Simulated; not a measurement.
# Bands of BaGaGeH

```
CELL_PARAMETERS angstrom
4.37580 0.00000 0.00000
-2.18790 3.78955 0.00000
0.00000 0.00000 5.26870
ATOMIC_POSITIONS crystal
Ba 0.33333 0.66667 0.00000
Ga 0.00000 0.00000 0.55060
Ge 0.66667 0.33333 0.44630
H 0.00000 0.00000 0.88300
```

Atoms are numbered in the order listed.

The cell comes from COD entry 4124024, which wasn't checked; take it as a given geometry.

No spin–orbit coupling, which matters for the heavy atoms here.

The calculation used DFT, PBEsol, all-electron LAPW, scalar-relativistic.

Settings: a Γ-centred 8×8×6 k mesh, Fermi–Dirac smearing of 0.02 eV, basis error target 1 meV/atom, no spin polarisation.

Points in fractions of the reciprocal vectors of this cell: Γ (0, 0, 0), M (0.5, 0, 0), K (0.333, 0.333, 0), A (0, 0, 0.5), L (0.5, 0, 0.5), H (0.333, 0.333, 0.5). The path runs Γ–M–K–Γ–A–L–H–A–L. Energies are in eV from the top of the valence band; (×n) counts levels within 4 meV of each other, which need not be degenerate by symmetry.

List the levels at A between -20 and 4 eV.

-14.62, -14.56 (×2), -14.53 (×2), -13.10, -12.45 (×2), -8.90, -5.51, -0.02, 0.00 (×2), 0.05, 1.82 (×2), 2.72 (×2), 2.78.

List the levels at H between -20 and 4 eV.

-14.60, -14.58, -14.55, -14.54, -14.52, -12.94, -12.80, -12.75, -7.64, -6.77, -3.22, -2.34, -0.59, 3.19, 3.54, 3.88.

List the levels at L between -20 and 4 eV.

-14.61, -14.57, -14.55, -14.53, -14.52, -13.07, -12.78, -12.56, -8.13, -6.06, -3.47, -1.70, -0.95, 1.63, 3.33, 3.72.

What is the band gap?

0.05 eV, direct at A (0, 0, 0.5) (so small a gap may close at points that the mesh and path miss).

Cost: the run behind this (4 atoms in its input) took 2.9 min (wall time) on one thread of Arm Neoverse V2, with a peak memory of 0.62 GiB. Command: `dft run input.yaml --threads 1 --pin off --max-ram 4096MiB --backend cpu --events-out ev --progress --plain --runs-dir out`. The host was shared, so the time is rough. The program was a development build.
